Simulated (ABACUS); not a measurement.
# CdTe (F-43m) in ABACUS: notebook, part 2 of 3

ABACUS 3.10.1. Earlier steps stand in the parts before.

## 3. Single point, MS2

run_abacus.py reads:

```python
"""ABACUS run from a structure file: ASE reads it, the script writes STRU, KPT and INPUT."""
import re
import subprocess
from ase.io import read
from ase.units import Bohr

atoms = read("CdTe.cif")
atoms = atoms[(-atoms.numbers).argsort(kind="stable")]  # ABACUS lists atoms element by element
pseudo = {'Te': 'Te_ONCV_PBE-1.2.upf', 'Cd': 'Cd_ONCV_PBE-1.2.upf'}
orbital = {}
magmoms = None
kmesh = [4, 4, 4]
params = {
    'suffix': 'CdTe',
    'calculation': 'scf',
    'basis_type': 'pw',
    'pseudo_dir': './',
    'symmetry': 1,
    'dft_functional': 'MGGA_X_MS2+GGA_C_REGTPSS',
    'ecutwfc': 119,
    'pseudo_rcut': 10,
    'nspin': 1,
    'nbands': 28,
    'ks_solver': 'dav',
    'smearing_method': 'fd',
    'smearing_sigma': 0.00367493,
    'scf_thr': 1e-08,
    'scf_nmax': 100,
    'mixing_type': 'broyden',
    'mixing_beta': 0.7,
    'cal_force': 1,
    'cal_stress': 1,
    'mixing_tau': 1,
    'out_chg': 1,
    'out_pot': 2,
    'out_elf': 1,
}

symbols = atoms.get_chemical_symbols()
elements = list(dict.fromkeys(symbols))
lines = ["ATOMIC_SPECIES"] + [f"{e} {atoms.get_masses()[symbols.index(e)]:.4f} {pseudo[e]}" for e in elements]
if orbital:
    lines += ["", "NUMERICAL_ORBITAL"] + [orbital[e] for e in elements]
lines += ["", "LATTICE_CONSTANT", f"{1 / Bohr:.10f}", "", "LATTICE_VECTORS"]
lines += [" ".join(f"{x:.10f}" for x in v) for v in atoms.cell]
lines += ["", "ATOMIC_POSITIONS", "Direct"]
for e in elements:
    lines += ["", e, "0.0", str(symbols.count(e))]
    for i, p in enumerate(atoms.get_scaled_positions(wrap=False)):
        if symbols[i] == e:
            mag = "" if magmoms is None else " mag " + " ".join(str(x) for x in (magmoms[i] if isinstance(magmoms[i], list) else [magmoms[i]]))
            lines.append(" ".join(f"{x:.10f}" for x in p) + " 1 1 1" + mag)
open("STRU", "w").write("\n".join(lines) + "\n")
open("KPT", "w").write("K_POINTS\n0\nGamma\n%d %d %d 0 0 0\n" % tuple(kmesh))
open("INPUT", "w").write("INPUT_PARAMETERS\n" + "".join(f"{k:<20s}{v}\n" for k, v in params.items()))

done = subprocess.run(['mpirun', '-np', '4', 'abacus'])
if done.returncode:
    raise SystemExit(done.returncode)
log = open("OUT.CdTe/running_scf.log").read()
print("final energy (eV):", re.findall(r"FINAL_ETOT_IS (\S+)", log))
```

CdTe.cif reads:

```cif
data_CdTe
_cell_length_a 4.53255447
_cell_length_b 4.53255447
_cell_length_c 4.53255447
_cell_angle_alpha 60.00000000
_cell_angle_beta 60.00000000
_cell_angle_gamma 60.00000000
_space_group_name_H-M_alt 'P1'
_space_group_name_Hall 'P 1'
_space_group_IT_number 1
loop_
_space_group_symop_operation_xyz
'x,y,z'
loop_
_atom_site_label
_atom_site_type_symbol
_atom_site_symmetry_multiplicity
_atom_site_Wyckoff_symbol
_atom_site_fract_x
_atom_site_fract_y
_atom_site_fract_z
_atom_site_occupancy
Te1 Te 1 a 0.7500000000 0.7500000000 0.7500000000 1
Cd1 Cd 1 a 0.0000000000 0.0000000000 0.0000000000 1
```

Potentials or basis: SG15 ONCV 1.2 PBE, plane waves.

Command:

```
$ OMP_NUM_THREADS=1 python run_abacus.py > log
```

running log:

```text
ABACUS v3.10.1

               Atomic-orbital Based Ab-initio Computation at UStc

 ------------------------------------------------------------------------------------

 READING GENERAL INFORMATION
                           global_out_dir = OUT.CdTe/
                           global_in_card = INPUT
                               pseudo_dir = ./
                              orbital_dir =
                                    DSIZE = 4
                                    GSIZE = 1
[... 5 lines left out ...]

 READING ATOM TYPE 1
                               atom label = Te
                      L=0, number of zeta = 1
                      L=1, number of zeta = 1
                      L=2, number of zeta = 1
             number of atom for this type = 1

 READING ATOM TYPE 2
                               atom label = Cd
                      L=0, number of zeta = 1
                      L=1, number of zeta = 1
                      L=2, number of zeta = 1
             number of atom for this type = 1

                        TOTAL ATOM NUMBER = 2
DIRECT COORDINATES
    atom                   x                   y                   z     mag                  vx                  vy                  vz
taud_Te1            0.7500000000        0.7500000000        0.7500000000  0.0000        0.0000000000        0.0000000000        0.0000000000
taud_Cd1            0.0000000000        0.0000000000        0.0000000000  0.0000        0.0000000000        0.0000000000        0.0000000000

                          Volume (Bohr^3) = 444.335
                             Volume (A^3) = 65.8436

 Lattice vectors: (Cartesian coordinate: in unit of a_0)
             +4.53255                  +0                  +0
             +2.26628            +3.92531                  +0
             +2.26628            +1.30844            +3.70082
 Reciprocal vectors: (Cartesian coordinate: in unit of 2 pi/a_0)
            +0.220626           -0.127379          -0.0900702
                   -0           +0.254757          -0.0900702
                   +0                  -0           +0.270211
 The esolver type has been set to : ksdft_pw

                PAO radial cut off (Bohr) = 10

 Read in pseudopotential file is Te_ONCV_PBE-1.2.upf
                     pseudopotential type = NC
[... 206 lines left out ...]
                                 init_chg = atomic

 PW ALGORITHM --------------- ION=   1  ELEC=   1--------------------------------
 Notice: Threshold on eigenvalues was too large.
 hsover_error=0.36 > DRHO=0.133056
 Origin diag ethr = 0.01
 New diag ethr = 0.000369599

 Density error is 0.127597734947
                          Error Threshold = 0.000369598966535
----------------------------------------------------------
     Energy           Rydberg                 eV
----------------------------------------------------------
 E_KohnSham     -481.3295003340      -6548.8238200357
 E_Harris       -485.7541038942      -6609.0236398445
 E_Fermi        0.8030243409         10.9257066686
----------------------------------------------------------
[... 87 lines left out ...]
 Density error is 2.92375576762e-09
                          Error Threshold = 2.86697005118e-10
----------------------------------------------------------
     Energy           Rydberg                 eV
----------------------------------------------------------
 E_KohnSham     -481.7039058628      -6553.9178685898
 E_KS(sigma->0) -481.7039058202      -6553.9178680101
 E_Harris       -481.7043335820      -6553.9236880085
 E_band         -50.5219424948       -687.3862919573
 E_one_elec     -302.0657879016      -4109.8158863212
 E_Hartree      153.1476632501       2083.6808555865
 E_xc           -42.1173630957       -573.0361228360
 E_Ewald        -290.6684180304      -3954.7467138597
 E_entropy(-TS) -0.0000000852        -0.0000011595
 E_descf        0.0000000000         0.0000000000
 E_exx          0.0000000000         0.0000000000
 E_Fermi        0.8189752569         11.1427300146
----------------------------------------------------------

 charge density convergence is achieved
 final etot is -6553.9178686 eV
 EFERMI = 11.142730015 eV
The vacuum level is 12.494594843 eV

 STATE ENERGY(eV) AND OCCUPATIONS    NSPIN == 1
 1/8 kpoint (Cartesian) = 0.0000 0.0000 0.0000 (2433 pws)
       1       -93.4874      0.0312500
       2       -54.0445      0.0312500
       3       -54.0445      0.0312500
       4       -54.0445      0.0312500
       5       -25.1432      0.0312500
       6       -25.1432      0.0312500
[... 170 lines left out ...]
      27        23.0793        0.00000
      28        26.3849        0.00000

[... levels at 2 further k points ...]

------------------------------------------------------------------------------------------
 TOTAL-FORCE (eV/Angstrom)
------------------------------------------------------------------------------------------
                       Te1         0.0000000000         0.0000000000         0.0000000000
                       Cd1         0.0000000000         0.0000000000         0.0000000000
------------------------------------------------------------------------------------------

----------------------------------------------------------------
 TOTAL-STRESS (KBAR)
----------------------------------------------------------------
       595.5218982230        -0.0000000000        -0.0000000000
        -0.0000000000       595.5218982098         0.0000000000
        -0.0000000000        -0.0000000000       595.5218982306
----------------------------------------------------------------
 TOTAL-PRESSURE: 595.521898 KBAR

 --------------------------------------------
 !FINAL_ETOT_IS -6553.9178685898350523 eV
 --------------------------------------------
```

INPUT:

```text
INPUT_PARAMETERS
suffix              CdTe
calculation         scf
basis_type          pw
pseudo_dir          ./
symmetry            1
dft_functional      MGGA_X_MS2+GGA_C_REGTPSS
ecutwfc             119
pseudo_rcut         10
nspin               1
nbands              28
ks_solver           dav
smearing_method     fd
smearing_sigma      0.00367493
scf_thr             1e-08
scf_nmax            100
mixing_type         broyden
mixing_beta         0.7
cal_force           1
cal_stress          1
mixing_tau          1
out_chg             1
out_pot             2
out_elf             1
```

STRU:

```text
ATOMIC_SPECIES
Te 127.6000 Te_ONCV_PBE-1.2.upf
Cd 112.4140 Cd_ONCV_PBE-1.2.upf

LATTICE_CONSTANT
1.8897261258

LATTICE_VECTORS
4.5325544700 0.0000000000 0.0000000000
2.2662772350 3.9253073151 0.0000000000
2.2662772350 1.3084357717 3.7008152276

ATOMIC_POSITIONS
Direct

Te
0.0
1
0.7500000000 0.7500000000 0.7500000000 1 1 1

Cd
0.0
1
0.0000000000 0.0000000000 0.0000000000 1 1 1
```

Results:

```
Free energy            : -6553.9179 eV
Pressure               : 59.6 GPa
Band gap on the k mesh : 1.09 eV, direct
```

Caveat: the k mesh is coarse (spacing up to 0.42 Å⁻¹), so the values aren't converged; the pressure on the cell as given is tens of GPa; the potentials were made for another functional, which shifts forces and pressure; spin-orbit coupling is left out, which moves the levels of the heavy elements.

(Continued in part 3 of 3.)
